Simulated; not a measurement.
# Si2W: the effect of functional

Crystal: Si2W.

```
W Si
1.0
    -1.61754    1.61754    3.94088
     1.61754   -1.61754    3.94088
     1.61754    1.61754   -3.94088
W Si
1 2
Direct
  0.00000 0.00000 0.00000
  0.66530 0.66530 0.00000
  0.33470 0.33470 0.00000
```

The cell isn't the ideal one: volume scaled by 1.02.

Alike in all runs:

| Quantity | Value |
| --- | --- |
| Program | unnamed code |
| Task | single point |
| Potentials or basis | all-electron LAPW, scalar-relativistic |
| Cutoff | 214 eV (chosen from the basis error) |
| Basis error allowed | 0.002 eV/atom |
| k mesh | 12 × 12 × 12 |
| Occupations | fermi-dirac, width 0.05 eV |
| Spin | no spin polarisation |

```csv
functional,pressure (GPa),largest force (eV/Å)
LDA,?,?
PBEsol,-6.3,0.03
r2SCAN,-5.7,0.08
```

What does the run with functional LDA give?

Pressure -9.9 GPa; largest force 0.10 eV/Å.

Time and hardware: 3 timed runs behind this (inputs of 3 atoms) took 7.6 to 9.4 s of wall time each, on 2 threads of AMD EPYC 9R45 (Zen 5). The hosts were shared, so the times are rough. The program was a development build.
